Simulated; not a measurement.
Clean, relaxed (001) surface of Ta$_{2}$C, space group P-3m1 (No. 164) (top face towards +c; atoms held fixed, by place in the list: 1, 2, 3):

```yaml
crystal:
  lattice:
    - [3.12161, 0.00000, 0.00000]
    - [-1.56081, 2.70339, 0.00000]
    - [0.00000, 0.00000, 24.47107]
  atoms:
    - { symbol: Ta, position: [0.66667, 0.33333, 0.34735] }
    - { symbol: C, position: [0.00000, 0.00000, 0.39862] }
    - { symbol: Ta, position: [0.33333, 0.66667, 0.44990] }
    - { symbol: Ta, position: [0.66667, 0.33333, 0.55200] }
    - { symbol: C, position: [0.00000, 0.00000, 0.60284] }
    - { symbol: Ta, position: [0.33333, 0.66667, 0.65240] }
```

Method: DFT PBE, scalar-relativistic, plane waves, PAW. Settings: cutoff 420 eV, Γ-centred mesh 9×9×1 on the computed 6-atom cell, Gaussian smearing of 0.10 eV; no spin polarisation. The cell repeats along c with a dipole correction in the vacuum.

H (atom) is put at the hollow (Ta-Ta-Ta) at (0.67, 0.33) site, one adsorbate per 8.4 Å², and relaxed. E_ads counts from the clean slab and the free adsorbate (spin-polarised where it has unpaired electrons); negative means bound. Heights count from the highest slab atom after relaxation. Bonded neighbours lie within 1.25 times the sum of covalent radii (1.35 for H) and, on that scale, within 12 % of the closest. With the adsorbate the cell is lengthened along c to keep the vacuum.

Q: How strongly does it bind, and where does its anchoring atom end?

A: -3.38 eV; at (0.67, 0.33), 3 bonded neighbours (Ta).

Q: How high does its anchoring atom sit over the highest slab atom, and what is the shortest contact with the surface?

A: 0.99 Å; H–Ta 2.06 Å.

Q: The clean face has a work function of 4.77 eV. How does the adsorbate change it?

A: By -0.96 eV.

Each end is the local minimum or symmetric point that its start leads to. The slab is only 7.5 Å thick, so the energies aren't converged with thickness.

The adsorbed runs have no spin polarisation, so weakly bound open-shell ends lie too high.

Wall times, where recorded: PBE single point, 23 s; PBE relaxation (4 runs, 6 to 7 atoms), 23 s to 3.9 min each; PBE cell relaxation (3 atoms), 67 s. They ran on one thread of Intel Xeon 6975P-C (Granite Rapids) or Intel Xeon Platinum 8488C (Sapphire Rapids), where recorded. Each time covers all that its run computed. Some hosts were shared, so the times are rough. The program was a development build.
